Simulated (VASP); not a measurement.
Crystal: LiBi.

```xyz
2
Lattice="3.3206 0.0000 0.0000 0.0000 3.3206 0.0000 0.0000 0.0000 4.3198" Properties=species:S:1:pos:R:3 pbc="T T T"
Bi    0.0000    0.0000    0.0000
Li    1.6603    1.6603    2.1599
```

The cell comes from a database or a generator and needn't be the stable form of this composition.

* Program: VASP 6.6.1
* Task: single point
* Functional: PBE
* Potentials or basis: VASP PAW PBE potentials, release 64 (Bi_d, Li_sv)
* Cutoff: 900 eV
* k mesh: 19 × 19 × 15
* Occupations: methfessel-paxton, width 0.1 eV
* Spin: no spin polarisation

On this cell: pressure 0.6 GPa; largest force under 0.003 eV/Å; band gap on the k mesh none (metal or under the smearing width).

The same run follows on a disturbed copy (grid = ENCUT=900 k=19x19x15 ISMEAR=1 SIGMA=0.1 PREC=Accurate EDIFF=1e-08 LREAL=False ADDGRID=False LASPH=True; atoms moved at random, drawn with an rms of 0.1 Å):

```
Bi Li
1.0
     3.32059    0.00000    0.00000
     0.00000    3.32059    0.00000
     0.00000    0.00000    4.31979
Bi Li
1 1
Direct
  0.98545 0.98606 0.99834
  0.48346 0.46793 0.49455
```

Problem. What does the disturbed cell give?

Solution. The energy (extrapolated to zero smearing) moves by +0.7 meV/atom; pressure 0.6 GPa; largest force 0.048 eV/Å; band gap on the k mesh none (metal or under the smearing width).

Forces in eV/Å, atoms in the order of the input:
```
Bi  -0.004 -0.041 -0.025
Li   0.004  0.041  0.025
```

Stress tensor (GPa, compression positive):
```
0.94 0.00 0.00
0.00 0.93 0.02
0.00 0.02 0.02
```

Caveats: spin-orbit coupling is left out, which moves the levels of the heavy elements.

Run times: of two timed runs behind this (PBE single point; inputs of 2 atoms), the shorter needed 5 min of wall time and the longer 29 min, on one MPI rank of Intel Xeon 6975P-C (Granite Rapids). Launch command: `mpirun -np 1 vasp_std > vasp.out`. The hosts were shared, so the times are rough.
